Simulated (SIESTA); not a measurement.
The system is TlBr.

```
Tl Br
1.0
     3.98000    0.00000    0.00000
     0.00000    3.98000    0.00000
     0.00000    0.00000    3.98000
Tl Br
1 1
Direct
  0.00000 0.00000 0.00000
  0.50000 0.50000 0.50000
```

Base run:

* Program: SIESTA 5.4.2
* Functional: PBEsol
* Potentials or basis: PseudoDojo 0.4 standard (PBEsol files)
* Basis: DZP (energy shift 0.003 Ry; two zetas on semicore shells)
* Grid cutoff: 500 Ry
* Energy shift: 0.003 Ry
* k mesh: 7 × 7 × 7
* Occupations: fermi-dirac, width 0.05 eV
* Spin: no spin polarisation

Its results: pressure -1.1 GPa.

Problem. After a change of settings the same cell gave: pressure -0.1 GPa. Which change was it?
A. functional from PBEsol to AM05
B. functional from PBEsol to LDA; potentials or basis from PseudoDojo 0.4 standard (PBEsol files) to PseudoDojo 0.4 standard (LDA files)
C. functional from PBEsol to BLYP; potentials or basis from PseudoDojo 0.4 standard (PBEsol files) to PseudoDojo 0.4 standard (PBE files)

Solution. A.

Caveats: the basis of atomic orbitals isn't converged, which shifts pressures, moduli and gaps; the potentials were made for another functional, which shifts forces and pressure (some runs).

Timing: 5 timed runs behind this (inputs of 2 atoms) took 23 to 35 s of wall time each (median 24 s), on one thread of Arm Neoverse V2 or Intel Xeon 6975P-C (Granite Rapids). Among them: BLYP band structure, 23 s; PBEsol band structure, 25 s. Each time covers all that its run computed. The hosts were shared with other jobs, which can slow a run.
